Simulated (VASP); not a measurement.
Runs of VASP 6.6.1 on PrZn. Symmetry: Pm-3m, No. 221, cubic system. Conventional cell: a = 3.670 Å, b = 3.670 Å, c = 3.670 Å, α = 90.00°, β = 90.00°, γ = 90.00°. Around Zn (site symmetry m-3m) lie 8 Pr at 3.18 Å. Pr (site symmetry m-3m) is surrounded by 8 Zn at 3.18 Å. 

```csv
fixed moment (μB),pressure (GPa),moment (μB)
3.42,(a),3.42
1.71,(b),1.71
-,-2.6,0.92
4.55,4.7,4.55
```

Alike in all rows: task single point; level PBE+U; potentials or basis VASP PAW PBE potentials, release 64 (Zn, Pr); spin collinear, typed start; Pr f U = 4.8 eV; cell as given; k mesh 7 × 7 × 7; cutoff (eV) 520; smearing gaussian 0.1 eV.

Task: Fill in the values left out.

Result: (a) 2.0; (b) 1.1.

Caveats: the magnetic or orbital state may not be the lowest; the total moment is fixed, so each spin has its own Fermi level (some runs).

Time and hardware: 4 timed runs behind this (PBE+U single point; inputs of 2 atoms) took 61 s to 2.3 min of wall time each, on one MPI rank of Intel Xeon Platinum 8488C (Sapphire Rapids). The hosts were shared with other jobs.
